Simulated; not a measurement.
**Carriers in CsI (Fm-3m)**

```xyz
2
Lattice="0.0000 3.8188 3.8188 3.8188 0.0000 3.8188 3.8188 3.8188 0.0000" Properties=species:S:1:pos:R:3 pbc="T T T"
Cs    0.0000    0.0000    0.0000
I     3.8188    3.8188    3.8188
```

The conventional cell has a = 7.638 Å, b = 7.638 Å, c = 7.638 Å, α = 90.00°, β = 90.00°, γ = 90.00°. Around Cs (atom 1) lie 6 I at 3.82 Å. I (atom 2) is surrounded by 6 Cs at 3.82 Å.

Unless marked otherwise, the numbers come from PBEsol, all-electron LAPW, scalar-relativistic. k mesh 6×6×6, fixed occupations, basis error target 1 meV/atom. The cell was relaxed by PAW under this functional, which moved its volume by -6 % from the database entry's. This phase needn't be the one found at ambient conditions.

Extrema are searched on a 10×10×10 mesh and refined by Newton steps; masses come from band slopes 0.005 Å⁻¹ away, 1/m* = (1/ħ²) d²E/dk², negative for holes (the finite step makes the lightest masses up to about 3 % heavy). k is in units of the reciprocal vectors.

(1) Where are the band edges, and is the gap direct?

(2) What are the electron masses at the edge?

(3) Several bands lie at or near the hole edge, or its surface isn't an ellipsoid. What are the masses by direction?

(4) Along the Cartesian direction 100 the conduction slope is 0.1144 eV·Å one step out. What is it four steps out, and what does that say?

(5) What electronic dielectric constant and refractive index follow from the same bands (independent particles)?

(6) What gap does PAW give in the same cell?

(7) Cells strained by ±0.5 % (all lengths, zz alone, equal engineering shears γ in yz, zx, xy; ions relaxed) give deformation potentials. How do the edge levels move, in eV per unit strain against the centre of the top valence set?

## Answers

(1) The valence maximum lies at Gamma (0.000, 0.000, 0.000) and the conduction minimum at Gamma (0.000, 0.000, 0.000), so the Kohn-Sham gap of 3.911 eV is direct. A further conduction extremum at X (0.000, -0.500, -0.500) lies 0.420 eV from the edge (3 equivalent points).

(2) The principal masses are 0.333, 0.333, 0.333 mₑ. One valley has a density-of-states mass (m₁m₂m₃)^(1/3) = 0.333; the direction-averaged conductivity mass 3/Σ(1/mᵢ) is 0.333 mₑ.

(3) 

```json
{"direction": "100", "branch from the edge": "1", "its level at the point (eV from the edge)": "0.000", "m*/mₑ": "-5.68"}
{"direction": "100", "branch from the edge": "2", "its level at the point (eV from the edge)": "0.000", "m*/mₑ": "-5.68"}
{"direction": "100", "branch from the edge": "3", "its level at the point (eV from the edge)": "0.000", "m*/mₑ": "-0.431"}
{"direction": "110", "branch from the edge": "1", "its level at the point (eV from the edge)": "0.000", "m*/mₑ": "-5.68"}
{"direction": "110", "branch from the edge": "2", "its level at the point (eV from the edge)": "0.000", "m*/mₑ": "-1.32"}
{"direction": "110", "branch from the edge": "3", "its level at the point (eV from the edge)": "0.000", "m*/mₑ": "-0.576"}
{"direction": "111", "branch from the edge": "1", "its level at the point (eV from the edge)": "0.000", "m*/mₑ": "-1.77"}
{"direction": "111", "branch from the edge": "2", "its level at the point (eV from the edge)": "0.000", "m*/mₑ": "-1.77"}
{"direction": "111", "branch from the edge": "3", "its level at the point (eV from the edge)": "0.000", "m*/mₑ": "-0.648"}
{"direction": "11-2", "branch from the edge": "1", "its level at the point (eV from the edge)": "0.000", "m*/mₑ": "-2.7"}
{"direction": "11-2", "branch from the edge": "2", "its level at the point (eV from the edge)": "0.000", "m*/mₑ": "-1.99"}
{"direction": "11-2", "branch from the edge": "3", "its level at the point (eV from the edge)": "0.000", "m*/mₑ": "-0.556"}
```

(4) 0.4555 eV·Å, 3.981 times the first; a parabola would give 4, so the band is nearly parabolic here.

(5) ε∞ = (3.27, 3.27, 3.27), so n ≈ √ε∞ = 1.81 (mean over directions) well under the gap and the normal reflectivity is ((n − 1)/(n + 1))² = 0.083. Local fields, left out here, lower ε∞ by several per cent.

(6) 3.911 eV, 0 meV from the LAPW value.

(7) 

```
point                  k        side  bands  level (eV)  d/dlnV  d/dε_zz   d/dγ  split/ε_zz  split/γ
Gamma     0.00 0.00 0.00     valence      3       0.000    0.00     0.00  0.00*        1.65     1.85
Gamma     0.00 0.00 0.00  conduction      1       3.911   -1.94    -1.94  0.00*           –        –
    X   0.00 -0.50 -0.50     valence      2      -0.091   -0.13    -0.51  0.00*        1.66     1.50
    X   0.00 -0.50 -0.50  conduction      1       4.331    1.57     1.51  0.00*           –        –
    X   -0.50 -0.50 0.00     valence      2      -0.091   -0.13     0.65  0.00*        0.00     1.50
    X   -0.50 -0.50 0.00  conduction      1       4.331    1.57     1.68  0.00*           –        –
    L    -0.50 0.00 0.00     valence      2      -0.392    1.03     1.03  -0.66        0.40     2.54
    L    -0.50 0.00 0.00  conduction      1       5.871   -1.58    -1.58   0.20           –        –
    L  -0.50 -0.50 -0.50     valence      2      -0.392    1.03     1.03   1.98        0.40     0.00
    L  -0.50 -0.50 -0.50  conduction      1       5.871   -1.58    -1.58  -0.59           –        –
```

For the triplet at Γ the single level moves against the pair by 3bε_zz and by 3√3 d (γ/2), so b = -0.55 eV and d = -0.71 eV.

Sets with another level within 0.15 eV are left out, since it mixes in under strain; the reference set stays in any case. Entries marked * vanish by symmetry to first order; what they show is the residue of the finite step. These cells use a basis error target of 0.5 meV/atom.

Limits of these numbers: no spin-orbit coupling on heavy atoms; semilocal gaps are low, and what follows the gap (onsets, screening, light masses) shifts with it; without spin-orbit coupling, bands that meet at the valence top are not the light and heavy holes of experiment; the frozen-core PAW files of the compared runs were fitted under PBE, their cores solved anew for this functional.

Cost: 12 timed runs behind this (inputs of 2 atoms) took 3.6 to 50 s of wall time each (median 8.9 s), on one thread of AMD EPYC 7B13 (Zen 3). For example: PBEsol band structure, 50 s. Launch command: `dft run input.yaml --threads 1 --pin off --max-ram 3072MiB --backend cpu --events-out ev --progress --plain --runs-dir out`. The hosts were shared with other jobs. The program was a development build.
